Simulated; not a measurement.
# CrN (F-43m): settings compared

The runs below take CrN through elastic constants, band structure, single point, equation of state, with PBEsol, LDA.

Program: an electronic-structure code. These are calculated values, not measurements. Logs are shortened: lines on timing, memory, paths and dates and some standing lists are left out, and cuts for length are marked.

## 1. The crystal as given

Symmetry: F-43m, No. 216, cubic system. The conventional cell has a = 4.400 Å, b = 4.400 Å, c = 4.400 Å, α = 90.00°, β = 90.00°, γ = 90.00°. Around Cr (site symmetry -43m) lie 4 N at 1.91 Å. N (site symmetry -43m) is surrounded by 4 Cr at 1.91 Å.

The cell comes from a database or a generator and needn't be the stable form of this composition.

## 2. Elastic constants, PBEsol, collinear spin, ferromagnetic start

The input, input.yaml:

```yaml
crystal:
  lattice:
    - [0.0, 2.19985822, 2.19985822]
    - [2.19985822, 0.0, 2.19985822]
    - [2.19985822, 2.19985822, 0.0]
  atoms:
    - { symbol: Cr, position: [0.75, 0.75, 0.75], spin: 3.0 }
    - { symbol: "N", position: [0.0, 0.0, 0.0] }
hamiltonian:
  xc: pbesol
  pseudopotentials: { kind: paw }
magnetization:
  spin_polarized: true
kpoints:
  mp_grid: { grid: [10, 10, 10] }
scf:
  occupations: { method: fermi_dirac, width: 0.05 }
output:
  forces: true
  stress: true
elastic:
  mode: relaxed_ion
  stencil: two_point
```

Potentials or basis: built-in PAW.

Run with:

```bash
$ dft run input.yaml --threads 2 --pin off --max-ram 5632MiB --backend cpu --events-out ev --progress --plain --runs-dir out
```

The log of the run:

```text
Warning: RAYON_NUM_THREADS=2 ignored (pool sized by the plan → 2); use --threads N
Engine: dft, aarch64-unknown-linux-gnu
Pseudopotentials: kind: paw
Pseudopotential: Cr, paw, valence charge 14, recommended cutoff 420 eV (normal), Cr.paw
Pseudopotential: N, paw, valence charge 5, recommended cutoff 420 eV (normal), N.paw
Functional definition: PBEsol
  exchange = pbesol_x
  correlation = pbesol_c
Crystal: 2 atoms, lattice volume = 21.292 Å³
Basis set: ecut = 420 eV, 411 PW (Γ), exchange–correlation on 48×48×48 points (8 copies of the dense FFT grid, shifted against one another)
Bands: 15, of which v1, the nominal top of the filled ones, is band 10 counted from 1 (9 counted from 0)
Symmetry: 24 space group operations
Space group: F-43m (ITA 216), of the structure as read, at distance tolerance 2.8e-5 Å
Magnetic group: BNS 216.74 (UNI 1576), of the structure as read, at distance tolerance 2.8e-5 Å
k-points: 47 of 1000 (time reversal used)
Non-local potential: Cr, projectors of the file, l = 0: 3, l = 1: 2, l = 2: 3, l = 3: 1
Non-local potential: N, projectors of the file, l = 0: 2, l = 1: 2, l = 2: 1
PAW form: soft (Blöchl's): semilocal exchange-correlation on the pseudo side does not see the compensation charge
PAW frozen core: Cr, regenerated for the run's functional, and the local potential with it (the file was generated under x = pbe(κ = 0.804, μ = 0.2195149727645171), c = pbe(β = 0.06672455060314922))
PAW frozen core: N, regenerated for the run's functional, and the local potential with it (the file was generated under x = pbe(κ = 0.804, μ = 0.2195149727645171), c = pbe(β = 0.06672455060314922))
PAW one-centre angular grid: Cr, 590 points (default); XC on 64 Gauss nodes
PAW one-centre angular grid: N, 110 points (default); XC on 64 Gauss nodes
Initial density: superposition of atomic densities (chi_scale 0.1, normalization cell, long waves kept (reshape's long-wave potential 0.00 eV rms))
Starting moments: Σ|m| = 3 μB on 1 of 2 sites
Initial wavefunctions: pseudopotential atomic-orbital guess
Functional: x = pbesol(κ = 0.804, μ = 0.12345679012345678), c = pbesol(β = 0.046)
SCF 1 converged in 11 iterations: F = -3728.750750 eV  dr2 = 2.86e-11
a single point of the input's cell can leave the moments in the input for a lower state (scf.lower_state_search): this run first made a single point of its cell. This run's own SCFs start from the density of the state that the single point found, with the moments in the input. The single point stayed on the moments in the input.
Initial density: read from a saved state, or passed on in memory by an earlier SCF of this step, an earlier step, the calling program or the single point that the run made first
Stability of the state it starts from, as read at its close in the collinear treatment: not read negative (Ritz values of 1 − χ₀K, real part plus size of imaginary part, from 0.73 to 0.83, by its mixing steps under the symmetry group of the SCF that read it); its run was given moments
Starting moments: Σ|m| = 3 μB on 1 of 2 sites; this step starts from the density that it was given
iter 1 solved again at ethr=1.36e-8 eV; its pass at ethr=3.10e-3 eV (dr2=2.58e-6 eV) is discarded
SCF iter   1: F=—  HF=-3728.750751 eV  |F-HF|=—  |Δ(HF+E_count)|=         —  Δρ=2.20e-7 (↑2.20e-7 ↓1.56e-7)  dr2=5.75e-12  dr2_m=5.70e-12  M=1.871 μB ∫|m|=2.076 μB  β_m=0.65  ethr=1.36e-8  ⟨swp⟩=3.0  Hψ=10151  notcnv=0
eigensolver tolerance schedule: the retry pair's looser diagonalisation over-reported the residual by 448518.84 of it (diagonalisation noise at an unbounded share of the residual, at the tolerance the schedule requests for it); recorded, not acted on — ethr = c·dr2/N_el stays at c = 1.0e-1
preconditioner: auto → none  [metal: Δε(μ)=0.035 eV  Ē_g=10.659 eV  σ=0.050 eV  W_gap=0.17  n_scr=0 (ndim 8)  ℏωp=26.7 eV  f_vac=0.000  D(μ)=1.30/eV (n_scr^D=14)]
SCF iter   2: F=—  HF=-3728.750750 eV  |F-HF|=—  |Δ(HF+E_count)|=   1.75e-6  Δρ=9.81e-8 (↑9.81e-8 ↓9.07e-8)  dr2=2.58e-13  dr2_m=1.65e-12  M=1.871 μB ∫|m|=2.076 μB  β_m=0.61  ethr=3.03e-14 (applied; sched 1.00e-12)  ⟨swp⟩=3.6  Hψ=3135  notcnv=0
SCF iter   3: F=—  HF=-3728.750750 eV  |F-HF|=—  |Δ(HF+E_count)|=  1.36e-12  Δρ=3.66e-8 (↑3.12e-8 ↓3.66e-8)  dr2=1.07e-13  dr2_m=1.84e-13  M=1.871 μB ∫|m|=2.076 μB  β_m=0.63  ethr=1.36e-15 (applied; sched 1.00e-12)  ⟨swp⟩=2.0  Hψ=2320  notcnv=0
SCF iter   4: F=—  HF=-3728.750750 eV  |F-HF|=—  |Δ(HF+E_count)|=  4.55e-13  Δρ=2.40e-8 (↑2.40e-8 ↓7.37e-9)  dr2=1.00e-13  dr2_m=3.60e-14  M=1.871 μB ∫|m|=2.076 μB  β_m=0.57  ethr=5.63e-16 (applied; sched 1.00e-12)  ⟨swp⟩=2.0  Hψ=2313  notcnv=0
SCF iter   5: F=—  HF=-3728.750750 eV  |F-HF|=—  |Δ(HF+E_count)|=    0.00e0  Δρ=2.83e-9 (↑2.75e-9 ↓2.83e-9)  dr2=4.80e-15  dr2_m=3.71e-16  M=1.871 μB ∫|m|=2.076 μB  β_m=0.78  ethr=5.28e-16 (applied; sched 1.00e-12)  ⟨swp⟩=2.6  Hψ=2214  notcnv=0
SCF iter   6: F=-3728.750750 eV  HF=-3728.750750 eV  |F-HF|=9.09e-13  |Δ(HF+E_count)|=  4.55e-13  Δρ=3.67e-9 (↑3.30e-9 ↓3.67e-9)  dr2=1.09e-14  dr2_m=8.25e-17  M=1.871 μB ∫|m|=2.076 μB  ethr=1.00e-12  ⟨swp⟩=1.9  Hψ=3515  notcnv=0
SCF 2 converged in 6 iterations: F = -3728.750750 eV  dr2 = 1.09e-14
Crystal: 2 atoms, lattice volume = 21.249 Å³
Symmetry: 8 space group operations
k-points: 102 of 1000 (time reversal used)
Initial density: handed on by an earlier stage of this run
Initial wavefunctions: those handed on with the density
iter 1 solved again at ethr=4.38e-7 eV; its pass at ethr=3.10e-3 eV (dr2=8.31e-5 eV) is discarded
[... 74 lines left out ...]
SCF iter   5: F=—  HF=-3728.750710 eV  |F-HF|=—  |Δ(HF+E_count)|=   8.81e-8  Δρ=2.60e-5 (↑2.60e-5 ↓1.92e-5)  dr2=4.21e-7  dr2_m=3.26e-9  M=1.871 μB ∫|m|=2.076 μB  β_m=0.66  ethr=4.94e-10  ⟨swp⟩=2.0  Hψ=8331  notcnv=0
SCF iter   6: F=—  HF=-3728.750710 eV  |F-HF|=—  |Δ(HF+E_count)|=   6.92e-8  Δρ=3.63e-6 (↑3.63e-6 ↓3.13e-6)  dr2=7.09e-9  dr2_m=3.61e-10  M=1.871 μB ∫|m|=2.076 μB  β_m=0.67  ethr=4.94e-10  ⟨swp⟩=2.9  Hψ=8461  notcnv=0
[... 7 lines left out ...]
SCF iter   1: F=—  HF=-3728.750719 eV  |F-HF|=—  |Δ(HF+E_count)|=         —  Δρ=2.48e-4 (↑2.48e-4 ↓1.59e-4)  dr2=3.46e-6  dr2_m=6.60e-6  M=1.871 μB ∫|m|=2.076 μB  β_m=0.30  ethr=1.78e-8  ⟨swp⟩=1.2  Hψ=23741  notcnv=0  defer=122
SCF iter   2: F=—  HF=-3728.750720 eV  |F-HF|=—  |Δ(HF+E_count)|=   1.69e-7  Δρ=1.69e-4 (↑1.69e-4 ↓1.17e-4)  dr2=1.25e-6  dr2_m=3.38e-6  M=1.871 μB ∫|m|=2.076 μB  β_m=0.61  ethr=1.78e-8  ⟨swp⟩=1.0  Hψ=4944  notcnv=0  defer=122
SCF iter   3: F=—  HF=-3728.750725 eV  |F-HF|=—  |Δ(HF+E_count)|=   4.98e-6  Δρ=1.26e-5 (↑1.26e-5 ↓1.25e-5)  dr2=5.90e-9  dr2_m=2.74e-8  M=1.871 μB ∫|m|=2.076 μB  β_m=0.69  ethr=6.58e-9  ⟨swp⟩=2.0  Hψ=8157  notcnv=0  defer=122
SCF iter   4: F=—  HF=-3728.750725 eV  |F-HF|=—  |Δ(HF+E_count)|=   2.60e-8  Δρ=6.77e-6 (↑6.77e-6 ↓5.01e-6)  dr2=2.50e-8  dr2_m=1.02e-9  M=1.871 μB ∫|m|=2.076 μB  β_m=0.59  ethr=3.11e-11  ⟨swp⟩=2.0  Hψ=8263  notcnv=0  defer=122
SCF iter   5: F=—  HF=-3728.750725 eV  |F-HF|=—  |Δ(HF+E_count)|=   2.30e-9  Δρ=4.36e-6 (↑4.36e-6 ↓3.46e-6)  dr2=1.01e-8  dr2_m=6.30e-10  M=1.871 μB ∫|m|=2.076 μB  β_m=0.51  ethr=3.11e-11  ⟨swp⟩=2.0  Hψ=8028  notcnv=0  defer=122
SCF iter   6: F=—  HF=-3728.750725 eV  |F-HF|=—  |Δ(HF+E_count)|=   1.01e-9  Δρ=1.69e-6 (↑1.69e-6 ↓1.40e-6)  dr2=1.29e-9  dr2_m=1.57e-10  M=1.871 μB ∫|m|=2.076 μB  β_m=0.66  ethr=3.11e-11  ⟨swp⟩=1.0  Hψ=4976  notcnv=0  defer=122
SCF iter   7: F=—  HF=-3728.750725 eV  |F-HF|=—  |Δ(HF+E_count)|=  4.96e-11  Δρ=3.65e-7 (↑3.65e-7 ↓3.25e-7)  dr2=5.75e-11  dr2_m=9.53e-12  M=1.871 μB ∫|m|=2.076 μB  β_m=0.71  ethr=6.82e-12  ⟨swp⟩=1.2  Hψ=5079  notcnv=0  defer=122
SCF iter   8: F=—  HF=-3728.750725 eV  |F-HF|=—  |Δ(HF+E_count)|=  1.82e-12  Δρ=4.72e-8 (↑4.72e-8 ↓3.81e-8)  dr2=4.70e-13  dr2_m=2.10e-13  M=1.871 μB ∫|m|=2.076 μB  β_m=0.69  ethr=3.02e-13 (applied; sched 1.00e-12)  ⟨swp⟩=2.2  Hψ=6517  notcnv=0  defer=184
SCF iter   9: F=-3728.750725 eV  HF=-3728.750725 eV  |F-HF|=0.00e0  |Δ(HF+E_count)|=  4.18e-10  Δρ=1.52e-8 (↑1.52e-8 ↓1.05e-8)  dr2=3.21e-14  dr2_m=2.26e-14  M=1.871 μB ∫|m|=2.076 μB  ethr=1.00e-12  ⟨swp⟩=4.0  Hψ=14407  notcnv=0
SCF 10 converged in 9 iterations: F = -3728.750725 eV  dr2 = 3.21e-14
relax step   2: F+E_penalty+E_count = -3728.75072465 eV  Δ(F+E_penalty+E_count) = -1.466e-5 eV  max|allowed force component| = 4.096e-7 eV/Å  Δτ_max = 0.0008 Å  (9 SCF iters, accepted)
iter 1 solved again at ethr=1.00e-12 eV; its pass at ethr=3.10e-3 eV (dr2=3.42e-14 eV) is discarded
SCF iter   1: F=—  HF=-3728.750725 eV  |F-HF|=—  |Δ(HF+E_count)|=         —  Δρ=1.52e-8 (↑1.52e-8 ↓1.05e-8)  dr2=3.21e-14  dr2_m=2.26e-14  M=1.871 μB ∫|m|=2.076 μB  β_m=0.30  ethr=1.00e-12  ⟨swp⟩=2.8  Hψ=27641  notcnv=0
SCF iter   2: F=-3728.750725 eV  HF=-3728.750725 eV  |F-HF|=9.09e-13  |Δ(HF+E_count)|=    0.00e0  Δρ=9.43e-9 (↑9.43e-9 ↓7.60e-9)  dr2=4.90e-15  dr2_m=1.21e-14  M=1.871 μB ∫|m|=2.076 μB  ethr=1.00e-12  ⟨swp⟩=3.0  Hψ=12952  notcnv=0
SCF 11 converged in 2 iterations: F = -3728.750725 eV  dr2 = 4.90e-15
SCF converged after 6 iterations
Magnetization: 1.8711 μB (10.4356 up, 8.5644 down)
Absolute magnetization: 2.0759 μB (∫|ρ↑−ρ↓|, with the PAW one-centre terms)
Spin contamination: 0.0315 ħ² per cell (⟨S²⟩ above its minimum at these occupations)
Per-site moments (μB) at R_I (Å): [(1.5670772867326372, 0.7858674050881566), (-0.0904484588105068, 0.7858674050881566)]
Free energy (F): -3728.750750 eV
Harris-Foulkes:  -3728.750750 eV  (|F-HF|=9.09e-13)
Internal energy: -3728.740063 eV  (E = F + TS)
E sigma→0 (E₀):  -3728.745406 eV
Entropy (-TS):   -0.010687 eV (-5.343 meV/atom)
Fermi energy:    13.592925 eV
--- Per-component energies (eV) ---
  E_band       = -210.262354
  E_kinetic    = 470.915100
  E_local      = -1698.496607  (includes V_loc(G=0)·N_el)
  E_nonlocal   = 127.486711
  E_hartree    = 700.151554
  E_xc         = -196.929335
  E_vxc        = -252.001871  (∫ρ·V_xc dr)
  E_paw        = -1290.213588  (= ΣΔE_a)
  E_vpaw       = -258.469244  (= ΣTr[D̂ρ^β])
  E_aug_tail   = 0.000446  (compensation charges beyond the density's cutoff)
  E_ewald      = -1841.842444
  E_core_change = 0.188098  (= ΣΔE_core)
  E_smearing   = -0.010687  (= −TS)
  E_closure    = 0.000000  (closes the sum)
  Σ components = -3728.750750   (vs F -3728.750750, Δ=0.00e0)
--- Forces (eV/Å), atoms counted from 1 ---
  atom   1  Cr     0.00000000    -0.00000000    -0.00000000
  atom   2  N     -0.00000000     0.00000000    -0.00000000
  max |Σ_I F_I| component: 2.78e-16 eV/Å
--- Stress (GPa, compression-positive) ---
       -9.552621      -0.000000       0.000000
        0.000000      -9.552621      -0.000000
        0.000000      -0.000000      -9.552621
  P = ⅓ Tr σ = -9.5526 GPa (-95.526 kbar)
--- Band table (eV; the first three rows and the last of 94) ---
  k-point 0 ↑: bands = ["-59.1825", "-30.5942", "-30.5942", "-30.5942", "-2.8961", "7.9122", "7.9122", "7.9122", "12.2310", "12.2310", "16.1077", "17.6978", "17.6978", "17.6978", "28.5263"]
  k-point 1 ↑: bands = ["-59.1808", "-30.6095", "-30.5964", "-30.5964", "-2.7743", "7.7400", "7.9749", "7.9749", "12.1984", "12.1984", "16.4134", "17.5032", "17.6070", "17.6070", "27.3830"]
  k-point 2 ↑: bands = ["-59.1764", "-30.6495", "-30.6022", "-30.6022", "-2.4489", "7.3885", "8.1265", "8.1265", "12.1679", "12.1679", "16.0598", "17.3213", "17.3213", "18.0977", "25.4408"]
  k-point 46 ↓: bands = ["-57.1713", "-28.7865", "-28.7377", "-28.7076", "-1.1798", "7.5385", "9.0232", "9.7907", "12.2051", "14.0392", "15.3947", "15.7365", "16.9575", "23.0010", "25.3794"]
--- Elastic constants: 2 strain directions × 2 members + reference (group order 24) ---
  dense FFT box of the reference and of every strained cell: 24×24×24
  strains applied: 11, 23; error gains: componentwise 1.00 (the most a stress slope's error grows in a printed constant), spectral 1.73 (1 for all six strains in a standard setting)
  C = ∂σ_k/∂η_j (tension-positive GPa; Voigt order 11 22 33 23 13 12):
       262.749    157.160    157.160     -0.000      0.000      0.000
       157.160    262.749    157.160     -0.000      0.000      0.000
       157.160    157.160    262.749     -0.000      0.000      0.000
        -0.000      0.000      0.000     96.094     -0.000     -0.000
        -0.000     -0.000     -0.000      0.000     96.094     -0.000
        -0.000      0.000     -0.000     -0.000     -0.000     96.094
  reference stress σ⁰ (GPa):      9.553      9.553      9.553      0.000     -0.000      0.000
  C* (energy form; C + prestress term) asymmetry max|C*_kj − C*_jk| = 5.684e-14 GPa — a small one proves nothing (zero by symmetry where the batch's group is 432, −43m or m−3m); a large one is finite-difference/SCF noise where every solve meets its electron count
  moduli (Voigt/Reuss/Hill, GPa): K = 192.36/192.36/192.36   G = 78.77/72.36/75.57   E = 200.45   ν = 0.326
  mechanically stable: yes (min eigenvalue of sym C = 96.09 GPa)
  strain η (Voigt 11):  stress-route row diagonal C_11 = 262.75 GPa, energy-path curvature d²(F+E_count+ΔE)/dδ²/Ω₀ = 262.64 GPa
         δ    σ_11 (GPa)             F (eV)   n_scf  n_hpsi   n_pw
    -2.000e-3       9.0269       -3728.7532160      10   60059    436   relax 0 steps, max|allowed force component| 1.53e-16 eV/Å
     2.000e-3      10.0779       -3728.7481382       8   48425    444   relax 0 steps, max|allowed force component| 1.39e-16 eV/Å
  strain η (Voigt 23):  stress-route row diagonal C_44 = 96.09 GPa, energy-path curvature d²(F+E_count+ΔE)/dδ²/Ω₀ = 91.78 GPa
         δ    σ_23 (GPa)             F (eV)   n_scf  n_hpsi   n_pw
    -2.000e-3      -0.1922       -3728.7507246       2   43065    440   relax 3 steps, max|allowed force component| 1.44e-6 eV/Å
     2.000e-3       0.1922       -3728.7507246       2   42963    440   relax 2 steps, max|allowed force component| 4.10e-7 eV/Å
```

Run time: 51 s. Hardware: 2 threads of Arm Neoverse V1, shared host; peak memory 0.44 GiB.

What came out:

```
Free energy                     : -3728.7507 eV
Pressure                        : -9.6 GPa
Band gap on the k mesh          : none (metal or under the smearing width)
Net moment                      : 1.87 μB per cell
Absolute moment                 : 2.08 μB per cell
Site moments                    : Cr +1.57; N -0.09 μB
Elastic constants C11, C12, C44 : 263, 157, 96 GPa
Voigt bulk modulus              : 192 GPa
```

Elastic tensor in Voigt notation (GPa, in the Cartesian axes of the cell as first typed):
```
263 157 157   0   0   0
157 263 157   0   0   0
157 157 263   0   0   0
  0   0   0  96   0   0
  0   0   0   0  96   0
  0   0   0   0   0  96
```

Caveat: the cell is more than 3 GPa from zero pressure, which shifts response properties; elastic constants of metals need much finer meshes, so these are rough; the pressure holds a Pulay correction of +0.5 GPa for the finite cutoff; a cell with one magnetic atom can't hold antiferromagnetic order, which such compounds often take; the PAW data sets come from PBE, with cores solved anew for the run's functional, which leaves a small shift of forces and pressure.

(Continued in part 2 of 2.)
